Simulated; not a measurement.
Relaxed (010) slab cut from MoP4 (space group C2/c (No. 15)); the slab's formula is MoP4, its outer planes P (top) and P (bottom):

```xyz
20
Lattice="5.3418 0.0000 0.0000 2.0703 5.4822 0.0000 0.0000 0.0000 24.7831" Properties=species:S:1:pos:R:3 pbc="T T T"
P     4.2390    1.0466    7.5221
P     2.1380    1.6945    7.5221
P     5.8879    4.4813    8.1581
P     2.5594    3.7419    8.1581
P     4.8177    1.7462    9.5755
P     1.5593    0.9949    9.5755
Mo    4.2236    4.1116    9.9384
Mo    3.1885    1.3705   11.3309
P     2.6012    3.7385   11.6717
P     5.8460    4.4847   11.6717
P     1.5897    1.0500   13.1126
P     4.7872    1.6911   13.1126
P     3.1553    4.4460   13.7303
P     5.2920    3.7773   13.7303
P     2.1323    1.7761   15.1961
P     4.2447    0.9650   15.1961
Mo    1.5527    4.1116   15.6370
Mo    0.5176    1.3705   16.7455
P     5.1543    3.5813   17.2054
P     3.2930    4.6420   17.2054
```

These are results of an electronic-structure code, DFT PBE, scalar-relativistic, plane waves, PAW, not measurements. Plane waves to 420 eV, a k mesh through Γ of 7×7×1 on the computed 20-atom cell and Gaussian smearing (0.10 eV); no spin polarisation. A dipole correction removes the field between periodic images along c.

The potential is the smooth part; its values at the atoms depend on the PAW datasets.

Q: How does the plane-averaged electrostatic potential energy of an electron run along c, counted from the Fermi level?

A: (z (Å), V (eV)): (2.75, 5.15), (3.03, 5.15), (3.30, 5.15), (3.58, 5.14), (3.86, 5.14), (4.13, 5.14), (4.41, 5.14), (4.68, 5.14), (4.96, 5.13), (5.23, 5.11), (5.51, 5.06), (5.78, 4.95), (6.06, 4.70), (6.33, 4.13), (6.61, 2.88), (6.88, 0.04), (7.16, -4.30), (7.43, -8.31), (7.71, -11.33), (7.99, -11.41), (8.26, -8.78), (8.54, -5.76), (8.81, -3.68), (9.09, -5.36), (9.36, -9.08), (9.64, -11.25), (9.91, -10.38), (10.19, -6.93), (10.46, -4.05), (10.74, -3.84), (11.01, -6.40), (11.29, -10.15), (11.57, -11.73), (11.84, -10.11), (12.12, -6.45), (12.39, -4.01), (12.67, -5.68), (12.94, -8.97), (13.22, -12.16), (13.49, -13.04), (13.77, -10.62), (14.04, -7.19), (14.32, -4.17), (14.59, -4.21), (14.87, -7.49), (15.15, -10.56), (15.42, -11.31), (15.70, -9.27), (15.97, -6.65), (16.25, -6.02), (16.52, -7.30), (16.80, -9.96), (17.07, -10.87), (17.35, -8.75), (17.62, -4.48), (17.90, -0.11), (18.17, 2.41), (18.45, 3.57), (18.73, 4.12), (19.00, 4.37), (19.28, 4.49), (19.55, 4.54), (19.83, 4.57), (20.10, 4.58), (20.38, 4.59), (20.65, 4.59), (20.93, 4.59), (21.20, 4.59), (21.48, 4.59), (21.75, 4.59), (22.03, 4.59)

The vacuum level lies 4.59 eV (top face) and 5.15 eV (bottom face) above the Fermi level.

Cost: 1 run of about 6.1 core-minutes, on AMD EPYC 9R45 (Zen 5) (shared hosts).